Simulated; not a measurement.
Runs of the program on Na. Symmetry: Im-3m, No. 229, cubic system. Conventional cell: a = 4.282 Å, b = 4.282 Å, c = 4.282 Å, α = 90.00°, β = 90.00°, γ = 90.00°. Around Na (site symmetry m-3m) lie 8 Na at 3.71 Å.

```csv
task,level,potentials or basis,spin,cell,k mesh,cutoff (eV),smearing,magnetic field,moments locked,optics k mesh,broadening,basis error allowed,other keys,mesh quality,gap on the mesh (eV),pressure (GPa),moment (μB)
magnetic field,PBEsol,"all-electron LAPW, scalar-relativistic","collinear, ferromagnetic start",as given,9 × 9 × 9,66,gaussian 0.1 eV,1000 T,-,-,-,0.002 eV/atom,-,not flagged,none,(b),0.03
density of states,PBE,"all-electron LAPW, scalar-relativistic","collinear, ferromagnetic start, moments held on the sites",as given,9 × 9 × 9,105,fermi-dirac 0.05 eV,-,"each atom's moment, at its start value",-,-,0.0001 eV/atom,hamiltonian.pseudopotentials.lapw.basis_error = 0.0001,not flagged,none,-,0.93
magnetic field,PBE,"all-electron LAPW, scalar-relativistic","non-collinear, ferromagnetic start",cell strained at random at fixed volume,7 × 7 × 7,88,cold 0.025 eV,1000 T,-,-,-,0.0005 eV/atom,-,coarse,none,-0.4,0.06
single point,PBE+D3(BJ),all-electron PAW datasets made for the crystal,"collinear, ferromagnetic start",as given,9 × 9 × 9,160,gaussian 0.025 eV,-,-,-,-,-,-,not flagged,none,-1.0,0.00
single point,PBE,"all-electron LAPW, scalar-relativistic",off,as given,5 × 5 × 5,66,fermi-dirac 0.04 eV,-,-,-,-,0.002 eV/atom,-,coarse,none,-0.4,-
single point,PBE,"all-electron LAPW, scalar-relativistic",off,as given,6 × 6 × 6,66,fermi-dirac 0.02 eV,-,-,-,-,0.002 eV/atom,-,coarse,none,(a),-
optical spectrum,r2SCAN-PBE,"all-electron LAPW, point nuclei",off,cell strained at random at fixed volume,9 × 9 × 9,80,methfessel-paxton 0.15 eV,-,-,13 × 13 × 13,0.2 eV,0.001 eV/atom,-,not flagged,none,-,-
```

Task: Fill in the values left out.

Result: (a) -0.3; (b) -0.5.

Caveats: some runs use coarse meshes; the starting moments weren't kept (some runs); the k mesh is thin for a metal, which can move the energy by tens of meV per atom (some runs); the basis missed its error target (some runs); the SCF stop doesn't bound the stress (some runs); each atom's moment is held at its typed value, so this isn't a free magnetic state (some runs); pairwise dispersion overbinds metals, which lowers pressure and volume (some runs); local fields are left out (some runs).

A gap of «none» marks a metal or a gap under the smearing width.

Run times: 7 timed runs behind this took 0.86 s to 2 min of wall time each (median 12 s), on one thread of AMD EPYC 7R43 (Zen 3) or Intel Xeon Platinum 8259CL (Skylake/Cascade Lake). Of these: PBE single point (2 runs), 0.86 to 0.89 s each; PBE+D3(BJ) single point, 12 s. Launch command: `dft run input.yaml --threads 1 --pin off --max-ram 2560MiB --backend cpu --events-out ev --progress --plain --runs-dir out`. Each time covers all that its run computed. The hosts were shared, and the program was a development build.
